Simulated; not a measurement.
**A run on SiO2 that went wrong**

Someone meant to compute SiO2 with r2SCAN, plane waves and PAW and wrote this input.

```yaml
crystal:
  lattice:
    - [-2.37405, 2.37405, 3.744]
    - [2.37405, -2.37405, 3.744]
    - [2.37405, 2.37405, -3.744]
  atoms:
    - { symbol: Si, position: [0.0, 0.0, 0.0] }
    - { symbol: Si, position: [0.75, 0.25, 0.5] }
    - { symbol: O, position: [0.99838, 0.625, 0.87338] }
    - { symbol: O, position: [0.375, 0.24838, 0.37338] }
    - { symbol: O, position: [0.75162, 0.125, 0.12662] }
    - { symbol: O, position: [0.875, 0.00162, 0.62662] }
basis:
  ecutwfc: 500
kpoints:
  mp_grid: { grid: [8, 8, 8] }
hamiltonian:
  xc: r2scan
scf:
  occupations: { method: gaussian, width: 0.02 }
  max_iter: 2
  convergence: { accept_max_iter: true }
  initial_density: { chi_scale: 0, normalization: atom }
output:
  forces: true
  stress: true
  eigenvalues: true
```

Command:

```bash
dft run input.yaml --threads 1 --pin off --max-ram 2560MiB --backend cpu --events-out ev --progress --plain --runs-dir out
```

The program printed (HF is the Harris–Foulkes energy, dr2 the density residual in eV):

```text
Warning: output.stress: scf.convergence.accept_max_iter lets an SCF close with its threshold on dr2 unmet. What such a close leaves in the stress no threshold then bounds, and a free energy that looks settled does not show it. To mend it, remove scf.convergence.accept_max_iter
Pseudopotential: Si, paw, valence charge 4, recommended cutoff 500 eV (meta_gga)
Pseudopotential: O, paw, valence charge 6, recommended cutoff 500 eV (meta_gga)
Crystal: 6 atoms, lattice volume = 84.406 Å³
Basis set: ecut = 500 eV, 2141 PW (Γ), exchange–correlation on 160×160×160 points (64 copies of the dense FFT grid, shifted against one another)
Bands: 22, of which v1, the nominal top of the filled ones, is band 16 counted from 1 (15 counted from 0)
Symmetry: 8 space group operations
Space group: I-42d (ITA 122), of the structure as read, at distance tolerance 4.4e-5 Å
k-points: 59 of 512 (time reversal used)
PAW frozen core: Si, regenerated for the run's functional (the file was generated under x = pbe(κ = 0.804, μ = 0.2195), c = pbe(β = 0.0667))
PAW frozen core: O, regenerated for the run's functional (the file was generated under x = pbe(κ = 0.804, μ = 0.2195), c = pbe(β = 0.0667))
Initial density: superposition of atomic densities
SCF iter   1: HF=-3565.055721 eV  Δρ=1.56e-1  dr2=1.90e1  dr2_τ=1.99e0
SCF iter   2: F=-3559.496672 eV  HF=-3560.195688 eV  Δρ=6.94e-2  dr2=1.54e0  dr2_τ=8.07e-1
stopped at the declared iteration budget: scf.max_iter = 2 spent with dr2 = 1.5e0 eV against the standard gate 1.0e-7 eV (scf.convergence.accept_max_iter; the run is reported unconverged — every observable carries the unconverged density's error)
SCF 1 stopped at its iteration budget after 2 iterations (unconverged): F = -3559.496672 eV  dr2 = 1.54e0
SCF stopped at the declared iteration budget after 2 iterations (unconverged)
the last check of whether an eigenvalue changes by more than its tolerance under the output density was not made (not_closed_by_the_thresholds)
Free energy (F): -3559.496672 eV
E sigma→0 (E₀):  -3559.496672 eV
Fermi energy:    4.210537 eV
--- Forces (eV/Å), atoms counted from 1 ---
  atom   1  Si    -0.00000000    -0.00000000    -0.00000000
  atom   2  Si     0.00000000     0.00000000     0.00000000
  atom   3  O     -0.00000000     0.28205867     0.00000000
  atom   4  O      0.28205867     0.00000000     0.00000000
  atom   5  O     -0.00000000    -0.28205867     0.00000000
  atom   6  O     -0.28205867    -0.00000000     0.00000000
--- Stress (GPa, compression-positive) ---
        2.138993       0.000000      -0.000000
        0.000000       2.138993       0.000000
       -0.000000       0.000000       0.144418
  P = ⅓ Tr σ = 1.4741 GPa (14.741 kbar)
```

**Question.** Which fault does the input hold?
A. Cartesian positions typed as fractional ones
B. A Hubbard U on a species that isn't in the cell
C. No spin polarisation on a magnet
D. Spin-orbit coupling without non-collinear spin
E. An unconverged density accepted at the iteration limit

**Answer.** E. The numbers come from a density that isn't self-consistent. The cure is a higher limit and no acceptance.

Mended input, as a difference (which also takes the starting density of the reference run):

```diff
 scf:
-  max_iter: 2
-  convergence: { accept_max_iter: true }
-  initial_density: { chi_scale: 0, normalization: atom }
```

With the mended input the run converges and gives a pressure of -1.32 GPa, a largest force of 0.193 eV/Å, a gap on the mesh of 6.70 eV.

The mended run took 13 s on 1 thread of Intel(R) Xeon(R) 6975P-C (Granite Rapids), with other jobs on the host, peak memory 0.6 GiB.

This form isn't the usual stable structure of the compound.